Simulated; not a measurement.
A run on TiO that went wrong

Someone meant to compute TiO with PBEsol, plane waves and PAW and wrote this input.

```yaml
crystal:
  lattice:
    - [4.989087772, 0.0, 0.0]
    - [-2.494543886, 4.3206767523, 0.0]
    - [0.0, 0.0, 2.87331344]
  atoms:
    - { symbol: Ti, position: [0.6666666667, 0.3333333333, 0.5], spin: 2.0 }
    - { symbol: Ti, position: [0.3333333333, 0.6666666667, 0.5] }
    - { symbol: Ti, position: [0.0, 0.0, 0.0] }
    - { symbol: O, position: [0.60555924, 0.60555924, 0.0] }
    - { symbol: O, position: [0.39444076, 0.0, 0.0] }
    - { symbol: O, position: [0.0, 0.39444076, 0.0] }
basis:
  ecutwfc: 420
kpoints:
  mp_grid: { grid: [12, 12, 12] }
hamiltonian:
  xc: pbesol
scf:
  occupations: { method: gaussian, width: 0.1 }
output:
  forces: true
  stress: true
  eigenvalues: true
  populations: true
magnetization:
  spin_polarized: false
```

Command:

```bash
dft run input.yaml --threads 1 --pin off --max-ram 2560MiB --backend cpu --events-out ev --progress --plain --runs-dir out
```

The program printed:

```text
Error: inconsistent input (magnetization.spin_polarized): false but per-atom `spin:`, `per_species`, `initial_magnetization`, `magnetic_field`, or `spin_locking` is set
```

Task: What is wrong, and how is it cured?

Result: The fault is starting moments without spin polarisation. Moments need two spin channels. The cure is the moments removed, as this run is meant to be without spin (a magnetic crystal would need spin polarisation switched on instead).

Mended input, as a difference:

```diff
 crystal:
   atoms:
-    - { symbol: Ti, position: [0.6666666667, 0.3333333333, 0.5], spin: 2.0 }
+    - { symbol: Ti, position: [0.66666667, 0.33333333, 0.5] }
-magnetization:
-  spin_polarized: false
```

The mended run converges, with a pressure of -5.76 GPa, a largest force of 0.030 eV/Å, no gap.

The mended run took 28 s on 1 thread of Intel(R) Xeon(R) Processor @ 2.70GHz, with other jobs on the host, peak memory 0.48 GiB.

This form isn't the usual stable structure of the compound.